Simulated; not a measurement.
Runs of the program on TiC. It takes space group Fm-3m (No. 225, cubic). The conventional cell has a = 4.331 Å, b = 4.331 Å, c = 4.331 Å, α = 90.00°, β = 90.00°, γ = 90.00°. Around Ti (site symmetry m-3m) lie 6 C at 2.17 Å. C (site symmetry m-3m) has 6 Ti at 2.17 Å as nearest neighbours. The cell is a database's computed one.

```csv
task,level,cell,k mesh,cutoff (eV),smearing,gap on the mesh (eV),pressure (GPa),relaxed volume (Å³/atom)
band structure,LDA,as given,11 × 11 × 11,312,fermi-dirac 0.05 eV,-,-12.5,-
single point,RPBE,as given,11 × 11 × 11,313,gaussian 0.02 eV,none,4.7,-
band structure,RPBE,as given,11 × 11 × 11,313,fermi-dirac 0.05 eV,-,(a),-
relaxation of cell and atoms,PBEsol+D3(BJ),relaxed,11 × 11 × 11,-,fermi-dirac 0.05 eV,-,0.0,9.64
band structure,BLYP,as given,11 × 11 × 11,312,fermi-dirac 0.05 eV,-,8.4,-
elastic constants,LDA,as given,8 × 8 × 8,329,fermi-dirac 0.05 eV,none,-12.5,-
relaxation of cell and atoms,RPBE,relaxed,11 × 11 × 11,-,fermi-dirac 0.05 eV,-,0.0,(b)
relaxation of cell and atoms,BLYP+D3(BJ),relaxed,11 × 11 × 11,-,fermi-dirac 0.05 eV,-,0.0,9.83
relaxation of cell and atoms,revPBE+D4,relaxed,11 × 11 × 11,-,fermi-dirac 0.05 eV,-,0.0,9.90
relaxation of cell and atoms,BLYP+D4,relaxed,11 × 11 × 11,-,fermi-dirac 0.05 eV,-,0.0,10.11
band structure,r2SCAN,as given,11 × 11 × 11,313,fermi-dirac 0.05 eV,-,(c),-
relaxation of cell and atoms,LDA,relaxed,11 × 11 × 11,-,fermi-dirac 0.05 eV,-,0.0,9.67
```

Alike in all rows: potentials or basis all-electron LAPW, scalar-relativistic; no spin polarisation; basis error allowed 0.001 eV/atom.

**Question.** Estimate the missing entries.

**Answer.** (a) 4.8; (b) 10.35; (c) -0.7.

Caveats: the k mesh is thin for a metal, which can move the energy by tens of meV per atom (some runs); a metal's response needs a denser mesh (some runs); the cell is more than 3 GPa from zero pressure, which shifts response properties (some runs); elastic constants of metals need much finer meshes, so these are rough (some runs).

A gap of «none» marks a metal or a gap under the smearing width.

Runs at the PBE level aren't shown here.

Time and hardware: 12 timed runs behind this (inputs of 2 atoms) needed 5.3 to 36 s of wall time each (median 16 s), on one thread of various AMD EPYC, Arm Neoverse and Intel Xeon processors. For example: BLYP band structure, 5.3 s; LDA cell relaxation, 11 s; r2SCAN band structure, 12 s; BLYP+D4 cell relaxation, 18 s; RPBE cell relaxation, 29 s; LDA elastic-constant run, 36 s. Launch command: `dft run input.yaml --threads 1 --pin off --max-ram 3072MiB --backend cpu --events-out ev --progress --plain --runs-dir out`. This isn't a like-for-like benchmark. The hosts were shared, so the times are rough. The program was a development build.
